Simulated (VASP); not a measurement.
# AlAs (F-43m) in VASP: further runs

The runs below take AlAs through single point, with PBE.

Everything below comes from runs of VASP 6.6.1. Logs are shortened: lines on timing, memory, paths and dates and some standing lists are left out, and cuts for length are marked.

### Step 1. The structure

Symmetry: F-43m, No. 216, cubic system. The conventional cell has a = 5.661 Å, b = 5.661 Å, c = 5.661 Å, α = 90.00°, β = 90.00°, γ = 90.00°. As (site symmetry -43m) is surrounded by 4 Al at 2.45 Å. Al (site symmetry -43m) has 4 As at 2.45 Å as nearest neighbours.

### Step 2. Single point, PBE

INCAR reads:

```
SYSTEM = AlAs
PREC = Accurate
ENCUT = 550
EDIFF = 1E-6
ISMEAR = 0
SIGMA = 0.02
LREAL = .FALSE.
LASPH = .TRUE.
NELM = 80
ALGO = Fast
ISIF = 2
LWAVE = .FALSE.
LCHARG = .FALSE.
GGA = PE
NBANDS = 11
```

KPOINTS reads:

```
Automatic mesh
0
G
  8 8 8
  0 0 0
```

POSCAR reads:

```
AlAs
4.0028
    0.000000000000      0.707105026481      0.707105026481
    0.707105026481      0.000000000000      0.707105026481
    0.707105026481      0.707105026481      0.000000000000
As Al
1 1
Direct
    0.7500000000      0.7500000000      0.7500000000
    0.0000000000      0.0000000000      0.0000000000
```

Potentials or basis: VASP PAW PBE potentials, release 64 (As_GW, Al_GW).

On the command line:

```console
> cat potpaw_PBE.64/As_GW/POTCAR potpaw_PBE.64/Al_GW/POTCAR > POTCAR
> mpirun -np 1 vasp_std > vasp.out
```

OUTCAR:

```text
SYSTEM = AlAs
   PREC = Accurate
   ENCUT = 550
   EDIFF = 1E-6
   ISMEAR = 0
   LREAL = .FALSE.
   LASPH = .TRUE.
   NELM = 80
   ISIF = 2
   GGA = PE

 ion  position               nearest neighbor table
   1  0.750  0.750  0.750-   2 2.45   2 2.45   2 2.45   2 2.45
   2  0.000  0.000  0.000-   1 2.45   1 2.45   1 2.45   1 2.45

  LATTYP: Found a face centered cubic cell.
 ALAT       =     5.6608000000

  Lattice vectors:

 A1 = (   0.0000000000,   2.8304000000,   2.8304000000)
 A2 = (   2.8304000000,   0.0000000000,   2.8304000000)
 A3 = (   2.8304000000,   2.8304000000,   0.0000000000)

Analysis of symmetry for initial positions (statically):
=====================================================================
 Subroutine PRICEL returns:
 Original cell was already a primitive cell.

 Routine SETGRP: Setting up the symmetry group for a
 face centered cubic supercell.

 Subroutine GETGRP returns: Found 24 space group operations
 (whereof 24 operations were pure point group operations)
 out of a pool of 48 trial point group operations.

The static configuration has the point symmetry T_d .

Analysis of symmetry for dynamics (positions and initial velocities):
=====================================================================
 Subroutine PRICEL returns:
 Original cell was already a primitive cell.

 Routine SETGRP: Setting up the symmetry group for a
 face centered cubic supercell.

 Subroutine GETGRP returns: Found 24 space group operations
 (whereof 24 operations were pure point group operations)
 out of a pool of 48 trial point group operations.

The dynamic configuration has the point symmetry T_d .

 Subroutine INISYM returns: Found 24 space group operations
 (whereof 24 operations are pure point group operations),
 and found     1 'primitive' translations

----------------------------------------------------------------------------------------

                                     Primitive cell

  volume of cell :      45.3496

  direct lattice vectors                    reciprocal lattice vectors
     0.000000000  2.830400000  2.830400000    -0.176653477  0.176653477  0.176653477
     2.830400000  0.000000000  2.830400000     0.176653477 -0.176653477  0.176653477
     2.830400000  2.830400000  0.000000000     0.176653477  0.176653477 -0.176653477

  length of vectors
     4.002790067  4.002790067  4.002790067     0.305972797  0.305972797  0.305972797

  position of ions in fractional coordinates (direct lattice)
     0.750000000  0.750000000  0.750000000
     0.000000000  0.000000000  0.000000000

  ion indices of the primitive-cell ions
   primitive index   ion index
                 1           1
                 2           2

----------------------------------------------------------------------------------------

 KPOINTS: Automatic mesh

Automatic generation of k-mesh.
 Grid dimensions read from file:
 generate k-points for:    8    8    8

 Generating k-lattice:

  Cartesian coordinates                     Fractional coordinates (reciprocal lattice)
    -0.022081685  0.022081685  0.022081685     0.125000000  0.000000000  0.000000000
     0.022081685 -0.022081685  0.022081685     0.000000000  0.125000000  0.000000000
     0.022081685  0.022081685 -0.022081685     0.000000000  0.000000000  0.125000000

  Length of vectors
     0.038246600  0.038246600  0.038246600

  Shift w.r.t. Gamma in fractional coordinates (k-lattice)
     0.000000000  0.000000000  0.000000000

 Subroutine IBZKPT returns following result:
 ===========================================

 Found     29 irreducible k-points:

 Following reciprocal coordinates:
            Coordinates               Weight
  0.000000  0.000000  0.000000      1.000000
  0.125000  0.000000  0.000000      8.000000
  0.250000  0.000000  0.000000      8.000000
  0.375000  0.000000  0.000000      8.000000
  0.500000  0.000000  0.000000      4.000000
  0.125000  0.125000  0.000000      6.000000
[... 16 lines left out ...]
  0.500000  0.250000  0.125000     48.000000
 -0.375000  0.250000  0.125000     24.000000
 [... further k-points ...]
   k-points           NKPTS =     29   k-points in BZ     NKDIM =     29   number of bands    NBANDS=     11
   number of dos      NEDOS =    301   number of ions     NIONS =      2
   total plane-waves  NPLWV =  32768
   dimension x,y,z NGX =    32 NGY =   32 NGZ =   32
   dimension x,y,z NGXF=    64 NGYF=   64 NGZF=   64
   ions per type =               1   1
   NGX,Y,Z   is equivalent  to a cutoff of  13.29, 13.29, 13.29 a.u.
   NGXF,Y,Z  is equivalent  to a cutoff of  26.58, 26.58, 26.58 a.u.
 SYSTEM =  AlAs
   PREC   = accura    normal or accurate (medium, high low for compatibility)
   ISTART =      0    job   : 0-new  1-cont  2-samecut
   ICHARG =      2    charge: 1-file 2-atom 10-const
   ISPIN  =      1    spin polarized calculation?
   LNONCOLLINEAR =      F non collinear calculations
   LSORBIT =      F    spin-orbit coupling
   LASPH  =      T    aspherical Exc in radial PAW
   ENCUT  =  550.0 eV  40.42 Ry    6.36 a.u.   7.65  7.65  7.65*2*pi/ulx,y,z
   NELM   =     80;   NELMIN=  2; NELMDL= -5     # of ELM steps
   EDIFF  = 0.1E-05   stopping-criterion for ELM
   LREAL  =      F    real-space projection
   EDIFFG = 0.1E-04   stopping-criterion for IOM
   NSW    =      0    number of steps for IOM
   IBRION =     -1    ionic relax: 0-MD 1-quasi-New 2-CG
   NFREE  =      0    steps in history (QN), initial steepest desc. (CG)
   ISIF   =      2    stress and relaxation
   ISYM   =      2    0-nonsym 1-usesym 2-fastsym
   POTIM  = 0.5000    time-step for ionic-motion
   TEBEG  =    0.0;   TEEND  =   0.0 temperature during run
   PSTRESS=    0.0 pullay stress
   NELECT =       8.0000    total number of electrons
   NUPDOWN=      -1.0000    fix difference up-down
   EMIN   =  10.00;   EMAX   =-10.00  energy-range for DOS
   EFERMI =   0.00;   METHOD = LEGACY
   ISMEAR =     0;   SIGMA  =   0.02  broadening in eV -4-tet -1-fermi 0-gaus
   EFERMI_NEDOS =   21; number of points for ismear=-14 and -15
   IALGO  =     68    algorithm
   IMIX   =      4    mixing-type and parameters
     AMIX     =   0.40;   BMIX     =  1.00
     AMIX_MAG =   1.60;   BMIX_MAG =  1.00
  volume/ion in A,a.u.               =      22.67       153.02
  Fermi-wavevector in a.u.,A,eV,Ry     =   0.918150  1.735052 11.469706  0.843000
  Thomas-Fermi vector in A             =   2.043199
   LORBIT       =      0    0 simple, 1 ext, 2 COOP (PROOUT), +10 PAW based schemes
   GGA     = PE    functional components
   LHFCALC =     F    Hartree Fock is set to
   AEXX    =    0.0000 exact exchange contribution
   IVDW    =     0    specifies the selected vdW correction
   LEPSILON=     F    determine dielectric tensor
   LRPA    =     F    only Hartree local field effects (RPA)
 non-spin polarized calculation
 RMM-DIIS sequential band-by-band and
 Gauss-broadening in eV      SIGMA  =   0.02
  energy-cutoff  :      550.00
  volume of cell :       45.35
 maximum number of plane-waves:      1363
   NGX = 15   NGY = 15   NGZ = 15

 number of electron       8.0000001 magnetization

 Free energy of the ion-electron system (eV)
  ---------------------------------------------------
  ext. energy  EPLUGINS =         0.00000000
  ---------------------------------------------------
  free energy    TOTEN  =        -9.38319817 eV

  energy without entropy =       -9.38319817  energy(sigma->0) =       -9.38319817

 E-fermi :   3.5580     XC(G=0):  -9.0419

 val. band max:        3.4249087644   @ k =   0.0000   0.0000   0.0000
 cond. band min:       4.8586718299   @ k =   0.5000   0.5000   0.0000
 fundamental gap:      1.4337630655
 Fermi energy:         3.5580112556

 k-point     1 :       0.0000    0.0000    0.0000
  band No.  band energies     occupation
      1      -8.4432      2.00000
      2       3.4249      2.00000
      3       3.4249      2.00000
      4       3.4249      2.00000
      5       5.4716      0.00000
      6       7.7113      0.00000
      7       7.7113      0.00000
      8       7.7113      0.00000
      9      12.2921      0.00000
     10      12.4361      0.00000
     11      12.4361      0.00000

 k-point     2 :       0.1250    0.0000    0.0000
  band No.  band energies     occupation
      1      -8.2901      2.00000
      2       1.9975      2.00000
      3       3.2636      2.00000
      4       3.2636      2.00000
      5       6.2158      0.00000
      6       7.9933      0.00000
      7       7.9933      0.00000
      8       8.1189      0.00000
      9      11.8341      0.00000
     10      11.8341      0.00000
     11      13.0117      0.00000

 k-point     3 :       0.2500    0.0000    0.0000
  band No.  band energies     occupation
      1      -7.8654      2.00000
      2       0.0379      2.00000
      3       2.9455      2.00000
      4       2.9455      2.00000
      5       6.0361      0.00000
      6       8.3351      0.00000
      7       8.3351      0.00000
      8       9.8730      0.00000
      9      11.7310      0.00000
     10      11.7310      0.00000
     11      12.8206      0.00000

 k-point     4 :       0.3750    0.0000    0.0000
  band No.  band energies     occupation
      1      -7.3158      2.00000
      2      -1.5119      2.00000
      3       2.6914      2.00000
      4       2.6914      2.00000
      5       5.6918      0.00000
      6       8.2210      0.00000
      7       8.2210      0.00000
      8      11.1378      0.00000
      9      13.0285      0.00000
     10      13.0285      0.00000
     11      13.1596      0.00000

 k-point     5 :       0.5000    0.0000    0.0000
  band No.  band energies     occupation
      1      -7.0219      2.00000
      2      -2.1485      2.00000
      3       2.5991      2.00000
      4       2.5991      2.00000
      5       5.5622      0.00000
      6       8.1046      0.00000
      7       8.1046      0.00000
      8      11.1746      0.00000
      9      14.6146      0.00000
     10      14.9987      0.00000
     11      15.4865      0.00000
[... 211 lines left out ...]
 k-point    21 :       0.5000    0.5000    0.0000
  band No.  band energies     occupation
      1      -6.4710      2.00000
      2      -2.0085      2.00000
      3       1.2498      2.00000
      4       1.2498      2.00000
      5       4.8587      0.00000
      6       5.7177      0.00000
      7      13.7513      0.00000
      8      13.7513      0.00000
      9      15.1894      0.00000
     10      15.9800      0.00000
     11      15.9882      0.00000

 k-point    22 :       0.3750    0.2500    0.1250
  band No.  band energies     occupation
      1      -7.5100      2.00000
      2      -0.3402      2.00000
      3       1.4697      2.00000
      4       2.4480      2.00000
      5       7.0183      0.00000
      6       7.6978      0.00000
      7       8.7264      0.00000
      8       9.9517      0.00000
      9      11.6000      0.00000
     10      13.8628      0.00000
     11      15.4572      0.00000

 k-point    23 :       0.5000    0.2500    0.1250
  band No.  band energies     occupation
      1      -7.0151      2.00000
      2      -1.3566      2.00000
      3       0.8842      2.00000
      4       2.0655      2.00000
      5       7.1036      0.00000
      6       7.8836      0.00000
      7       9.2116      0.00000
      8      10.2899      0.00000
      9      12.7683      0.00000
     10      13.9749      0.00000
     11      15.5989      0.00000

 k-point    24 :      -0.3750    0.2500    0.1250
  band No.  band energies     occupation
      1      -6.7591      2.00000
      2      -1.8384      2.00000
      3       0.7335      2.00000
      4       1.8820      2.00000
      5       7.0924      0.00000
      6       7.6681      0.00000
      7      10.1025      0.00000
      8      11.0675      0.00000
      9      11.7807      0.00000
     10      14.4348      0.00000
     11      15.7274      0.00000

 [... further k-points ...]

------------------------ aborting loop because EDIFF is reached ----------------------------------------

  FORCE on cell =-STRESS in cart. coord.  units (eV):
  Direction    XX          YY          ZZ          XY          YZ          ZX
  --------------------------------------------------------------------------------------
  -------------------------------------------------------------------------------------
  Total        0.7661505      0.7661505      0.7661505     -0.0000000      0.0000000     -0.0000000
  in kB       27.0676939     27.0676939     27.0676939     -0.0000000      0.0000000     -0.0000000
  external PRESSURE =      27.0676939 kB  Pullay stress =       0.0000000 kB

 VOLUME and BASIS-vectors are now :
 -----------------------------------------------------------------------------
  energy-cutoff  :      550.00
  volume of cell :       45.35
      direct lattice vectors                 reciprocal lattice vectors
     0.000000000  2.830400000  2.830400000    -0.176653477  0.176653477  0.176653477
     2.830400000  0.000000000  2.830400000     0.176653477 -0.176653477  0.176653477
     2.830400000  2.830400000  0.000000000     0.176653477  0.176653477 -0.176653477

 POSITION                                       TOTAL-FORCE (eV/Angst)
 -----------------------------------------------------------------------------------
      4.24560      4.24560      4.24560        -0.000000     -0.000000      0.000000
      0.00000      0.00000      0.00000         0.000000      0.000000      0.000000
 -----------------------------------------------------------------------------------
    total drift:                                0.000000      0.000000      0.000000

  FREE ENERGIE OF THE ION-ELECTRON SYSTEM (eV)
  ---------------------------------------------------
  free  energy   TOTEN  =        -9.3831981694 eV

  energy  without entropy=       -9.3831981694  energy(sigma->0) =       -9.38319817
```

Run time: 7 s. Hardware: 1 thread of Intel Xeon 6975P-C (Granite Rapids), shared host; peak memory 0.18 GiB.

Results:

| Quantity | Value |
| --- | --- |
| Free energy | -9.3832 eV |
| Pressure | 2.7 GPa |
| Band gap on the k mesh | 1.43 eV, indirect (least direct gap 2.05 eV) |

A k mesh can miss the band edges.

### Step 3. Single point, PBE

run.py reads:

```python
from ase.calculators.vasp import Vasp
from ase.dft.bandgap import bandgap
from ase.io import read

atoms = read('AlAs.xyz')
calc = Vasp(
    directory='calc',
    xc='pbe',
    pp='PBE',
    setups='gw',
    prec='Accurate',
    encut=550,
    ediff=1e-06,
    ismear=0,
    sigma=0.02,
    lreal=False,
    lasph=True,
    nelm=60,
    algo='Normal',
    isif=2,
    lwave=False,
    lcharg=False,
    kpts=[8, 8, 8],
    gamma=True,
)
atoms.calc = calc

print('energy (eV):', atoms.get_potential_energy())
print('free energy (eV):', atoms.get_potential_energy(force_consistent=True))
print('forces (eV/A):')
print(atoms.get_forces())
print('stress (eV/A^3, Voigt):', atoms.get_stress())
print('Fermi level (eV):', calc.get_fermi_level())
gap, top, bottom = bandgap(calc)
print('band gap (eV):', gap, 'from (spin, k, band)', top, 'to', bottom)
```

AlAs.xyz reads:

```xyz
2
Lattice="0.0000000000 2.8304000000 2.8304000000 2.8304000000 0.0000000000 2.8304000000 2.8304000000 2.8304000000 0.0000000000" Properties=species:S:1:pos:R:3 pbc="T T T"
As     4.2456000000      4.2456000000      4.2456000000
Al     0.0000000000      0.0000000000      0.0000000000
```

Potentials or basis: VASP PAW PBE potentials, release 64 (As_GW, Al_GW).

On the command line:

```console
> python run.py
```

Run time: 7.5 s. Hardware: 1 thread of Intel Xeon 6975P-C (Granite Rapids), shared host; peak memory 0.17 GiB.

It converged, with:

```yaml
Free_energy: -9.3832 eV
Pressure: 2.7 GPa
Band_gap_on_the_k_mesh: 1.43 eV, indirect (least direct gap 2.05 eV)
```

Levels at points of the mesh, in eV from the valence-band top:
```tsv
k point	band 2	band 3	band 4	band 5	band 6	band 7
(0.00, 0.00, 0.00)	0.00	0.00	0.00	2.05	4.29	4.29
(0.50, 0.00, 0.00)	-5.57	-0.83	-0.83	2.14	4.68	4.68
(0.50, 0.50, 0.00)	-5.43	-2.18	-2.18	1.43	2.29	10.33
```

A k mesh can miss the band edges. As with any semilocal functional, this PBE gap is likely too small.

### Step 4. The reference run

An earlier run on the cell as given: functional PBE; potentials or basis VASP PAW PBE potentials, release 64 (As, Al); cutoff 520 eV; k mesh 8 × 8 × 8; occupations fermi-dirac, width 0.05 eV; no spin polarisation.

* Pressure: 2.8 GPa
* Band gap on the k mesh: 1.43 eV, indirect (least direct gap 2.06 eV)
